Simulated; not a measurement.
**SnO2 (P4_2/mnm): Hf in place of Sn**

What happens around Hf in place of Sn in SnO2 (P4_2/mnm)? The defect sits in a supercell of 24 host atoms, whose cell is held.

Program: an electronic-structure code. Level of theory: DFT PBEsol, scalar-relativistic, plane waves, PAW. These are calculated values, not measurements.

3 further runs of the same task are left out: 3 set aside as unsound or not needed.

### 1 The structure to begin with

The cell holds 24 atoms (HfO16Sn7): a = 6.744 Å, b = 6.744 Å, c = 8.001 Å, α = 114.92°, β = 114.92°, γ = 90.00°.

The coordinates of this cell stand in the input of its own run.

The host was relaxed before at PBEsol: a = 4.768 Å, b = 4.768 Å, c = 3.212 Å, α = 90.00°, β = 90.00°, γ = 90.00° (conventional cell), 12.174 Å³/atom.

Places, in fractions of the supercell: Hf in place of Sn at (0.625, 0.125, 0.250). The start keeps the symmetry of the ideal site.

### 2 Band edges of the host over the zone

Contents of input.yaml:

```yaml
crystal:
  lattice:
    - [4.7684401124, 0.0, 0.0]
    - [0.0, 4.7684401124, 0.0]
    - [0.0, 0.0, 3.2123958461]
  atoms:
    - { symbol: Sn, position: [0.5, 0.5, 0.5] }
    - { symbol: Sn, position: [0.0, 0.0, 0.0] }
    - { symbol: O, position: [0.1937455547, 0.8062544453, 0.5] }
    - { symbol: O, position: [0.8062544453, 0.1937455547, 0.5] }
    - { symbol: O, position: [0.3062544453, 0.3062544453, 0.0] }
    - { symbol: O, position: [0.6937455547, 0.6937455547, 0.0] }
basis:
  ecutwfc: 420
  xc_grid: 2
kpoints:
  mp_grid: { grid: [6, 6, 8] }
  band_path: { path: [VBM, CBM], npoints: 2 }
hamiltonian:
  xc: pbesol
scf:
  occupations: { method: gaussian, width: 0.02 }
output:
  forces: true
  stress: true
  eigenvalues: true
```

The run is started by

```sh
dft run input.yaml --threads 8 --pin off --max-ram 16384MiB --backend cpu --events-out ev --progress --plain --runs-dir out
```

The log of the run, shortened:

```text
Warning: RAYON_NUM_THREADS=8 ignored (pool sized by the plan → 8); use --threads N
[...]
Pseudopotentials: kind: paw
Pseudopotential: Sn, paw, valence charge 14, recommended cutoff 420 eV (normal), Sn.paw
Pseudopotential: O, paw, valence charge 6, recommended cutoff 420 eV (normal), O.paw
Functional definition: PBEsol
[...]
Crystal: 6 atoms, lattice volume = 73.044 Å³
Basis set: ecut = 420 eV, 1435 PW (Γ), exchange–correlation on 64×64×48 points (8 copies of the dense FFT grid, shifted against one another)
Bands: 32, of which v1, the nominal top of the filled ones, is band 26 counted from 1 (25 counted from 0)
Symmetry: 16 space group operations
Space group: P42/mnm (ITA 136), of the structure as read, at distance tolerance 4.2e-5 Å
k-points: 50 of 288
[...]
SCF iter   1: F=—  HF=-14143.110494 eV  |F-HF|=—  |Δ(HF+E_count)|=         —  Δρ=1.61e-2  dr2=1.51e-1  ethr=1.77e-3  ⟨swp⟩=6.3  Hψ=7102  notcnv=0
[...]
SCF iter   7: F=-14143.067686 eV  HF=-14143.067686 eV  |F-HF|=2.66e-10  |Δ(HF+E_count)|=   4.89e-8  Δρ=1.96e-6  dr2=3.38e-9  ethr=1.92e-10  ⟨swp⟩=9.3  Hψ=6459  notcnv=0
[...]
NSCF: frozen V_eff on 40 k-points
NSCF: frozen V_eff on 34 k-points
NSCF: frozen V_eff on 5 k-points
NSCF: frozen V_eff on 5 k-points
NSCF: frozen V_eff on 5 k-points
NSCF: frozen V_eff on 5 k-points
NSCF: frozen V_eff on 5 k-points
NSCF: frozen V_eff on 5 k-points
NSCF: frozen V_eff on 3 k-points
SCF converged after 7 iterations
Free energy (F): -14143.067686 eV
[...]
E sigma→0 (E₀):  -14143.067686 eV
Fermi energy:    9.549578 eV
[...]
--- Forces (eV/Å), atoms counted from 1 ---
  atom   1  Sn     0.00000000    -0.00000000     0.00000000
  atom   2  Sn     0.00000000     0.00000000     0.00000000
  atom   3  O     -0.00244121     0.00244121     0.00000000
  atom   4  O      0.00244121    -0.00244121     0.00000000
  atom   5  O      0.00244121     0.00244121     0.00000000
  atom   6  O     -0.00244121    -0.00244121     0.00000000
[...]
--- Stress (GPa, compression-positive) ---
        0.038432       0.000000       0.000000
        0.000000       0.038432       0.000000
        0.000000       0.000000      -0.012462
  P = ⅓ Tr σ = 0.0215 GPa (0.215 kbar)
--- Band table (eV; the first three rows and the last of 50) ---
[...]
```

Run time: 1.6 s. Hardware: 8 threads of Arm Neoverse V2, shared host; peak memory 0.48 GiB.

This gives: volume 12.174 Å³/atom, pressure 0.02 GPa, gap on the mesh 0.92 eV.

The search over the zone gives a gap of 0.92 eV.

### 3 The perfect crystal in the supercell of 24 atoms

Contents of input.yaml:

```yaml
crystal:
  lattice:
    - [-4.7684401124, 4.7684401124, 0.0]
    - [-4.7684401124, -4.7684401124, 0.0]
    - [4.7684401124, 0.0, 6.4247916922]
  atoms:
    - { symbol: Sn, position: [0.625, 0.125, 0.25] }
    - { symbol: Sn, position: [0.875, 0.375, 0.75] }
    - { symbol: Sn, position: [0.125, 0.625, 0.25] }
    - { symbol: Sn, position: [0.375, 0.875, 0.75] }
    - { symbol: Sn, position: [0.5, 0.5, 0.0] }
    - { symbol: Sn, position: [0.75, 0.75, 0.5] }
    - { symbol: Sn, position: [0.0, 0.0, 0.0] }
    - { symbol: Sn, position: [0.25, 0.25, 0.5] }
    - { symbol: O, position: [0.9312544453, 0.125, 0.25] }
    - { symbol: O, position: [0.1812544453, 0.375, 0.75] }
    - { symbol: O, position: [0.4312544453, 0.625, 0.25] }
    - { symbol: O, position: [0.6812544453, 0.875, 0.75] }
    - { symbol: O, position: [0.3187455547, 0.125, 0.25] }
    - { symbol: O, position: [0.5687455547, 0.375, 0.75] }
    - { symbol: O, position: [0.8187455547, 0.625, 0.25] }
    - { symbol: O, position: [0.0687455547, 0.875, 0.75] }
    - { symbol: O, position: [0.5, 0.1937455547, 0.0] }
    - { symbol: O, position: [0.75, 0.4437455547, 0.5] }
    - { symbol: O, position: [0.0, 0.6937455547, 0.0] }
    - { symbol: O, position: [0.25, 0.9437455547, 0.5] }
    - { symbol: O, position: [0.5, 0.8062544453, 0.0] }
    - { symbol: O, position: [0.75, 0.0562544453, 0.5] }
    - { symbol: O, position: [0.0, 0.3062544453, 0.0] }
    - { symbol: O, position: [0.25, 0.5562544453, 0.5] }
basis:
  ecutwfc: 420
  xc_grid: 2
kpoints:
  mp_grid: { grid: [3, 3, 3], shift: [0.0, 0.0, 0.0] }
hamiltonian:
  xc: pbesol
scf:
  occupations: { method: gaussian, width: 0.02 }
output:
  forces: true
  stress: true
  eigenvalues: true
  write_density: true
  write_potential: true
  elf: true
  volumetric_format: npy
```

The run is started by

```sh
dft run input.yaml --threads 8 --pin off --max-ram 16384MiB --backend cpu --events-out ev --progress --plain --runs-dir out
```

The log of the run, shortened:

```text
Warning: RAYON_NUM_THREADS=8 ignored (pool sized by the plan → 8); use --threads N
[...]
[... 4 set-up lines as earlier in the session ...]
[...]
Crystal: 24 atoms, lattice volume = 292.174 Å³
Basis set: ecut = 420 eV, 5725 PW (Γ), exchange–correlation on 96×96×108 points (8 copies of the dense FFT grid, shifted against one another)
Bands: 128, of which v1, the nominal top of the filled ones, is band 104 counted from 1 (103 counted from 0)
Symmetry: 64 space group operations
Space group: P42/mnm (ITA 136), of the structure as read, at distance tolerance 6.6e-5 Å
k-points: 6 of 27
[...]
SCF iter   7: F=-56572.268939 eV  HF=-56572.268939 eV  |F-HF|=2.03e-9  |Δ(HF+E_count)|=   1.30e-7  Δρ=1.00e-6  dr2=4.02e-9  ethr=4.81e-11  ⟨swp⟩=17.3  Hψ=5984  notcnv=0
[...]
SCF converged after 7 iterations
Free energy (F): -56572.268939 eV
[...]
E sigma→0 (E₀):  -56572.268939 eV
Fermi energy:    9.549853 eV
[...]
--- Forces (eV/Å), atoms counted from 1 ---
  atom   1  Sn    -0.00000000    -0.00000000     0.00000000
  atom   2  Sn    -0.00000000     0.00000000     0.00000000
  atom   3  Sn     0.00000000    -0.00000000     0.00000000
  atom   4  Sn     0.00000000    -0.00000000     0.00000000
  atom   5  Sn     0.00000000    -0.00000000     0.00000000
  atom   6  Sn    -0.00000000     0.00000000     0.00000000
  atom   7  Sn    -0.00000000     0.00000000     0.00000000
  atom   8  Sn     0.00000000     0.00000000     0.00000000
[...]
--- Stress (GPa, compression-positive) ---
        0.025564      -0.000000       0.000000
       -0.000000       0.025564       0.000000
       -0.000000       0.000000      -0.045246
  P = ⅓ Tr σ = 0.0020 GPa (0.020 kbar)
--- Band table (eV; the first three rows and the last of 6) ---
[...]
```

Wall time 2.3 s (8 threads of Arm Neoverse V2, shared host); peak memory 1.2 GiB.

In short: volume 12.174 Å³/atom, pressure 0.00 GPa, mesh gap 0.92 eV.

### 4 Charge 0, atoms relaxed

input.yaml, as its differences from that of step 3:

```diff
@@ -6,3 +6,3 @@
   atoms:
-    - { symbol: Sn, position: [0.625, 0.125, 0.25] }
+    - { symbol: Hf, position: [0.625, 0.125, 0.25] }
     - { symbol: Sn, position: [0.875, 0.375, 0.75] }
@@ -30,2 +30,14 @@
     - { symbol: O, position: [0.25, 0.5562544453, 0.5] }
+  host:
+    lattice:
+      - [4.7684401124, 0.0, 0.0]
+      - [0.0, 4.7684401124, 0.0]
+      - [0.0, 0.0, 3.2123958461]
+    atoms:
+      - { symbol: Sn, position: [0.5, 0.5, 0.5] }
+      - { symbol: Sn, position: [0.0, 0.0, 0.0] }
+      - { symbol: O, position: [0.1937455547, 0.8062544453, 0.5] }
+      - { symbol: O, position: [0.8062544453, 0.1937455547, 0.5] }
+      - { symbol: O, position: [0.3062544453, 0.3062544453, 0.0] }
+      - { symbol: O, position: [0.6937455547, 0.6937455547, 0.0] }
 basis:
@@ -41,4 +53,5 @@
   forces: true
-  stress: true
+  stress: false
   eigenvalues: true
+  charged_corrections: { defect_position: [0.625, 0.125, 0.25] }
   write_density: true
@@ -47 +60,5 @@
   volumetric_format: npy
+relax:
+  adjacent_minimum: "off"
+  f_tol: 0.03
+  max_steps: 40
```

The run is started by

```sh
dft run input.yaml --threads 8 --pin off --max-ram 16384MiB --backend cpu --events-out ev --progress --plain --runs-dir out
```

The log of the run, shortened:

```text
Warning: RAYON_NUM_THREADS=8 ignored (pool sized by the plan → 8); use --threads N
[...]
[... 1 set-up line as earlier in the session ...]
Pseudopotential: Hf, paw, valence charge 26, recommended cutoff 420 eV (normal), Hf.paw
[... 3 set-up lines as earlier in the session ...]
[...]
Crystal: 24 atoms, lattice volume = 292.174 Å³
Basis set: ecut = 420 eV, 5725 PW (Γ), exchange–correlation on 96×96×108 points (8 copies of the dense FFT grid, shifted against one another)
Bands: 134, of which v1, the nominal top of the filled ones, is band 110 counted from 1 (109 counted from 0)
Symmetry: 8 space group operations
Space group: Immm (ITA 71), of the structure as read, at distance tolerance 6.6e-5 Å
k-points: 8 of 27
[...]
relax step   2: F+E_penalty+E_count = -66225.64853095 eV  Δ(F+E_penalty+E_count) = -9.751e-3 eV  max|allowed force component| = 7.448e-2 eV/Å  Δτ_max = 0.0146 Å  (6 SCF iters, dr2 threshold 2.81e-6 eV, accepted)
[...]
relax step   3: F+E_penalty+E_count = -66225.64931201 eV  Δ(F+E_penalty+E_count) = -7.811e-4 eV  max|allowed force component| = 2.711e-2 eV/Å  Δτ_max = 0.0033 Å  (5 SCF iters, accepted)
SCF converged after 5 iterations
Free energy (F): -66225.649312 eV
[...]
E sigma→0 (E₀):  -66225.649312 eV
Fermi energy:    10.269825 eV
[...]
--- Forces (eV/Å), atoms counted from 1 ---
  atom   1  Hf     0.00000000     0.00000000     0.00000000
  atom   2  Sn     0.00000000     0.00000000     0.02710793
  atom   3  Sn     0.00000000     0.00000000     0.00000000
  atom   4  Sn     0.00000000     0.00000000    -0.02710793
  atom   5  Sn    -0.00000000     0.00000000     0.01085323
  atom   6  Sn    -0.00000000     0.00000000    -0.01085323
  atom   7  Sn     0.00000000     0.00000000    -0.00147527
  atom   8  Sn     0.00000000     0.00000000     0.00147527
[...]
--- Band table (eV; the first three rows and the last of 8) ---
```

(Continued in part 2 of 2.)
